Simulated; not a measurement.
The cell is the one relaxed in the Materials Project (mp-20033), not relaxed further here; entries there can be hypothetical.

An input for SnIr and the output that it gave: DFT, PBEsol, PAW with the program's default frozen-core files, scalar-relativistic.

Command: `dft run input.yaml --threads 1 --pin off --max-ram 3072MiB --backend cpu --events-out ev --progress --plain --runs-dir out` The run took about 36 s on 1 thread of a shared machine.

```yaml
crystal:
  lattice:
    - [3.9940873176, 0.0, 0.0]
    - [-1.9970436588, 3.458981082, 0.0]
    - [0.0, 0.0, 5.64292393]
  atoms:
    - { symbol: Sn, position: [0.6666666667, 0.3333333333, 0.75] }
    - { symbol: Sn, position: [0.3333333333, 0.6666666667, 0.25] }
    - { symbol: Ir, position: [0.0, 0.0, 0.5] }
    - { symbol: Ir, position: [0.0, 0.0, 0.0] }
kpoints:
  mp_grid: { grid: [10, 10, 6] }
  band_path:
    path:
      - [0.0, 0.0, 0.0]
      - [0.5, 0.0, 0.0]
      - [0.3333333333, 0.3333333333, 0.0]
      - [0.0, 0.0, 0.0]
      - [0.0, 0.0, 0.5]
      - [0.5, 0.0, 0.5]
      - [0.3333333333, 0.3333333333, 0.5]
      - [0.0, 0.0, 0.5]
      - [0.5, 0.0, 0.5]
    npoints: 8
scf:
  occupations: { method: fermi_dirac, width: 0.05 }
hamiltonian:
  xc: pbesol
  pseudopotentials: { kind: paw }
output:
  forces: true
  stress: true
  eigenvalues: true
  efg: { contact_densities: true }
  populations: true
  bader: true
  dos: { projected: true, de: 0.2, e_range: [-14, 8] }
```

The log:

```
Sn, Ir: output.efg is read without spin–orbit coupling, which moves field gradients at and beside such atoms by some per cent and up to a factor of two; PAW files take it under magnetization.noncollinear and magnetization.spin_orbit
Engine: dft
Pseudopotentials: kind: paw
Pseudopotential: Sn, paw, valence charge 14, recommended cutoff 420 eV (normal)
Pseudopotential: Ir, paw, valence charge 17, recommended cutoff 420 eV (normal)
Functional definition: PBEsol
  exchange = pbesol_x
  correlation = pbesol_c
Crystal: 4 atoms, lattice volume = 77.960 Å³
Basis set: ecut = 420 eV, 1531 PW (Γ), exchange–correlation on 54×54×80 points (8 copies of the dense FFT grid, shifted against one another)
Bands: 38, of which v1, the nominal top of the filled ones, is band 31 counted from 1 (30 counted from 0)
Symmetry: 24 space group operations
Space group: P63/mmc (ITA 194), of the structure as read, at distance tolerance 4.3e-5 Å
k-points: 56 of 600
Non-local potential: Sn, projectors of the file, l = 0: 2, l = 1: 2, l = 2: 2, l = 3: 2
Non-local potential: Ir, projectors of the file, l = 0: 3, l = 1: 2, l = 2: 2, l = 3: 1
PAW form: soft (Blöchl's): semilocal exchange-correlation on the pseudo side does not see the compensation charge
PAW frozen core: Sn, regenerated for the run's functional, and the local potential with it (the file was generated under x = pbe(κ = 0.804, μ = 0.2195149727645171), c = pbe(β = 0.06672455060314922))
PAW frozen core: Ir, regenerated for the run's functional, and the local potential with it (the file was generated under x = pbe(κ = 0.804, μ = 0.2195149727645171), c = pbe(β = 0.06672455060314922))
PAW one-centre angular grid: Sn, 590 points (default); XC on 64 Gauss nodes
PAW one-centre angular grid: Ir, 590 points (default); XC on 64 Gauss nodes
Initial density: superposition of atomic densities (neutral atoms: chi_scale 0, normalization atom), corrected by the library's trained network
Initial wavefunctions: pseudopotential atomic-orbital guess
Functional: x = pbesol(κ = 0.804, μ = 0.12345679012345678), c = pbesol(β = 0.046)
SCF iter   1: F=—  HF=-35498.451717 eV  |F-HF|=—  |Δ(HF+E_count)|=         —  Δρ=4.75e-3  dr2=1.17e-2  ethr=1.77e-3  ⟨swp⟩=6.4  Hψ=8540  notcnv=0  defer=3
preconditioner: auto → Resta (q_TF=auto, 2.626 Å⁻¹)  ε∞=4.5  [insulator: Δε(μ)=0.146 eV  Ē_g=15.304 eV  σ=0.050 eV  W_gap=0.59  n_scr=22 (ndim 8)  ℏωp=28.5 eV  f_vac=0.005  D(μ)=1.04/eV (n_scr^D=2)  ε∞_Penn≈4.5]
SCF iter   2: F=—  HF=-35498.448071 eV  |F-HF|=—  |Δ(HF+E_count)|=   3.65e-3  Δρ=2.27e-3  dr2=2.75e-3  ethr=1.88e-5  ⟨swp⟩=2.0  Hψ=3735  notcnv=0  defer=42
SCF iter   3: F=—  HF=-35498.447481 eV  |F-HF|=—  |Δ(HF+E_count)|=   5.90e-4  Δρ=3.96e-4  dr2=8.88e-5  ethr=4.43e-6  ⟨swp⟩=3.0  Hψ=3661  notcnv=0  defer=42
SCF iter   4: F=—  HF=-35498.447470 eV  |F-HF|=—  |Δ(HF+E_count)|=   1.16e-5  Δρ=8.30e-5  dr2=7.22e-6  ethr=1.43e-7  ⟨swp⟩=2.0  Hψ=2795  notcnv=0  defer=42
SCF iter   5: F=—  HF=-35498.447470 eV  |F-HF|=—  |Δ(HF+E_count)|=   6.51e-7  Δρ=2.18e-5  dr2=3.85e-7  ethr=1.16e-8  ⟨swp⟩=2.1  Hψ=2442  notcnv=0  defer=42
SCF iter   6: F=-35498.447470 eV  HF=-35498.447470 eV  |F-HF|=3.09e-9  |Δ(HF+E_count)|=   1.18e-7  Δρ=4.27e-6  dr2=1.55e-8  ethr=1.61e-10  ⟨swp⟩=8.6  Hψ=8210  notcnv=0
SCF 1 converged in 6 iterations: F = -35498.447470 eV  dr2 = 1.55e-8
  greatest PAW one-centre occupation: 1.000 electrons in one spin orbital (limit 2), on the Ir atom at site 3 (counted from 0), in its partial waves of l = 0
NSCF: frozen V_eff on 65 k-points
SCF converged after 6 iterations
Free energy (F): -35498.447470 eV
Harris-Foulkes:  -35498.447470 eV  (|F-HF|=3.09e-9)
Internal energy: -35498.437911 eV  (E = F + TS)
E sigma→0 (E₀):  -35498.442691 eV
Entropy (-TS):   -0.009560 eV (-2.390 meV/atom)
Fermi energy:    16.103575 eV
--- Per-component energies (eV) ---
  E_band       = -457.084437
  E_kinetic    = 1628.184258
  E_local      = -4537.908952  (includes V_loc(G=0)·N_el)
  E_nonlocal   = 95.632993
  E_hartree    = 2171.175849
  E_xc         = -1290.558323
  E_vxc        = -792.739363  (∫ρ·V_xc dr)
  E_paw        = -26316.762976  (= ΣΔE_a)
  E_vpaw       = -1192.605846  (= ΣTr[D̂ρ^β])
  E_aug_tail   = 0.000104  (compensation charges beyond the density's cutoff)
  E_ewald      = -7249.301113
  E_core_change = 1.100249  (= ΣΔE_core)
  E_smearing   = -0.009560  (= −TS)
  E_closure    = 0.000000  (closes the sum)
  Σ components = -35498.447470   (vs F -35498.447470, Δ=0.00e0)
--- Forces (eV/Å), atoms counted from 1 ---
  atom   1  Sn     0.00000000    -0.00000000     0.00000000
  atom   2  Sn     0.00000000     0.00000000     0.00000000
  atom   3  Ir     0.00000000     0.00000000     0.00000000
  atom   4  Ir    -0.00000000     0.00000000     0.00000000
  max |Σ_I F_I| component: 3.68e-30 eV/Å
--- Stress (GPa, compression-positive) ---
       -2.292789       0.000000       0.000000
        0.000000      -2.292789       0.000000
        0.000000       0.000000      -3.513339
  P = ⅓ Tr σ = -2.6996 GPa (-26.996 kbar)
--- PAW observables at the nuclei: V_zz in 10²¹ V/m², potentials from the cell's mean, atoms counted from 1 ---
  atom   1  Sn V_zz =    +5.857985   η = 0.0000   by run symmetry: allowed
            electrostatic potential = -8181.646460 V   contact ρ = 1234553.207874 e/Å³
  atom   2  Sn V_zz =    +5.857985   η = 0.0000   by run symmetry: allowed
            electrostatic potential = -8181.646460 V   contact ρ = 1234553.207874 e/Å³
  atom   3  Ir V_zz =   -29.258080   η = 0.0000   by run symmetry: allowed
            electrostatic potential = -15788.191062 V   contact ρ = 11152062.886591 e/Å³
  atom   4  Ir V_zz =   -29.258080   η = 0.0000   by run symmetry: allowed
            electrostatic potential = -15788.191062 V   contact ρ = 11152062.886591 e/Å³
--- Band table (eV; the first three rows and the last of 56) ---
  k-point 0: bands = ["-75.2916", "-75.2784", "-32.4158", "-32.1742", "-32.1742", "-32.1457", "-32.1457", "-32.1264", "-4.9471", "-4.9471", "-4.8820", "-4.8820", "-4.8715", "-4.8683", "-4.8553", "-4.8553", "-4.8473", "-4.8473", "5.0934", "9.7573", "10.2712", "11.9260", "11.9260", "11.9337", "13.3947", "13.3947", "14.2202", "14.2202", "15.6299", "15.6299", "18.7325", "18.9159", "18.9159", "20.9038", "21.1725", "23.1818", "23.1818", "23.5745"]
  k-point 1: bands = ["-75.2907", "-75.2793", "-32.3968", "-32.1722", "-32.1722", "-32.1476", "-32.1476", "-32.1461", "-4.9410", "-4.9410", "-4.8816", "-4.8816", "-4.8711", "-4.8683", "-4.8566", "-4.8566", "-4.8528", "-4.8528", "5.2478", "8.6169", "11.4735", "12.0468", "12.0468", "12.1077", "13.4890", "13.4890", "14.0294", "14.0294", "15.3193", "15.3193", "18.1832", "19.3846", "19.3846", "20.3998", "21.2714", "23.0042", "23.0042", "23.7334"]
  k-point 2: bands = ["-75.2883", "-75.2817", "-32.3445", "-32.1997", "-32.1671", "-32.1671", "-32.1528", "-32.1528", "-4.9244", "-4.9244", "-4.8846", "-4.8846", "-4.8701", "-4.8685", "-4.8633", "-4.8633", "-4.8601", "-4.8601", "5.7030", "7.4219", "12.3958", "12.3958", "12.5632", "12.6578", "13.5326", "13.5326", "13.7630", "13.7630", "14.7365", "14.7365", "17.4351", "18.9388", "20.4021", "20.4021", "21.9723", "22.4416", "22.4416", "23.9815"]
  k-point 55: bands = ["-75.2849", "-75.2849", "-32.2717", "-32.2717", "-32.1649", "-32.1649", "-32.1633", "-32.1633", "-4.9168", "-4.9168", "-4.9032", "-4.9032", "-4.8539", "-4.8539", "-4.8472", "-4.8472", "-4.8304", "-4.8304", "8.5048", "8.5048", "11.4507", "11.4507", "12.0621", "12.0621", "13.1406", "13.1406", "14.1780", "14.1780", "14.4549", "14.4549", "16.0211", "16.0211", "16.7903", "16.7903", "22.8377", "22.8377", "24.1943", "24.1943"]
--- Löwdin populations: 4 sites ---
  site symbol       q [e]
     0     Sn     13.9441
     1     Sn     13.9441
     2     Ir     16.9044
     3     Ir     16.9044
  spilling = 0.004888 (of n_electrons = 62.000000)
--- Bader charges: 4 sites ---
  site symbol  charge [e]  shift [e]
     0     Sn      0.8605     0.0022
     1     Sn      0.8605     0.0022
     2     Ir     -0.8605     0.0022
     3     Ir     -0.8605     0.0022
  estimated error of the sums over rays = 4.3e-4 e
```
